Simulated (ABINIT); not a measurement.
Crystal: SnAs.

```
Sn As
1.0
     0.00000    2.84050    2.84050
     2.84050    0.00000    2.84050
     2.84050    2.84050    0.00000
Sn As
1 1
Cartesian
  0.0000 0.0000 0.0000
  2.8405 2.8405 2.8405
```

Base run:

```yaml
Program: ABINIT 10.8.3 (patched build)
Functional: PBE
Potentials_or_basis: PseudoDojo NC SR PBE v0.4.1 standard
Cutoff: 1143 eV
k_mesh: 8 × 8 × 8
Occupations: fermi-dirac, width 0.05 eV
Spin: no spin polarisation
```

Its results: band gap on the k mesh none (metal or under the smearing width); pressure 5.0 GPa.

Question: The run is repeated on the same cell with these changes: potentials or basis from PseudoDojo NC SR PBE v0.4.1 standard to JTH PAW PBE v2.0; cutoff from 1143 eV to 599 eV; k mesh from 8 × 8 × 8 to 5 × 5 × 5. What comes out?

Answer: Band gap on the k mesh none (metal or under the smearing width); pressure 4.4 GPa.

Caveats: some runs use coarse meshes; spin-orbit coupling is left out, which moves the levels of the heavy elements (some runs).

Wall-clock times with 2 atoms in the input: PBE single point, 13 s; PBE band structure, 3.9 min. They ran on one thread of Arm Neoverse V2. Launch command: `abinit run.abi > log 2>&1`. Each time covers all that its run computed. The hosts were shared, so the times are rough.
